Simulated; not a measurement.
SrFeO3:

```xyz
5
Lattice="3.8288 0.0000 0.0000 0.0000 3.8288 0.0000 0.0000 0.0000 3.8288" Properties=species:S:1:pos:R:3 pbc="T T T"
Sr    0.0000    0.0000    0.0000
Fe    1.9144    1.9144    1.9144
O     1.9144    1.9144    0.0000
O     1.9144    0.0000    1.9144
O     0.0000    1.9144    1.9144
```

The cell is a database's computed one.

Base run:

| Property | Result |
| --- | --- |
| Program | unnamed code |
| Functional | PBEsol |
| Potentials or basis | built-in PAW |
| Cutoff | 420 eV (not typed: the program's choice for these potentials) |
| k mesh | 5 × 5 × 5 |
| Occupations | fermi-dirac, width 0.05 eV |
| Spin | collinear spin, ferromagnetic start |
| Starting moments | [0.0, 3.0, 0.0, 0.0, 0.0] μB |
| Hubbard terms | Fe d U = 3 eV |

Its results: band gap on the k mesh none (metal or under the smearing width); pressure -0.1 GPa; net moment 3.99 μB per cell; site moments Sr +0.01; Fe +3.26; O +0.11 μB.

**Question.** The run is repeated on the same cell with these changes: hubbard terms from Fe d U = 3 eV to Fe d U = 4 eV. What comes out?

**Answer.** Band gap on the k mesh none (metal or under the smearing width); pressure 1.2 GPa; net moment 4.00 μB per cell; site moments Sr +0.01; Fe +3.37; O +0.08 μB.

Caveats: the magnetic or orbital state may not be the lowest; a cell with one magnetic atom can't hold antiferromagnetic order, which such compounds often take; the PAW data sets come from PBE, with cores solved anew for the run's functional, which leaves a small shift of forces and pressure.

Of two timed runs behind this (PBEsol+U single point; inputs of 5 atoms), the shorter needed 20 s of wall time and the longer 21 s, on 2 threads of Intel Xeon Platinum 8259CL (Skylake/Cascade Lake). Launch command: `dft run input.yaml --threads 2 --pin off --max-ram 5632MiB --backend cpu --events-out ev --progress --plain --runs-dir out`. The hosts were shared, so the times are rough. The program was a development build.
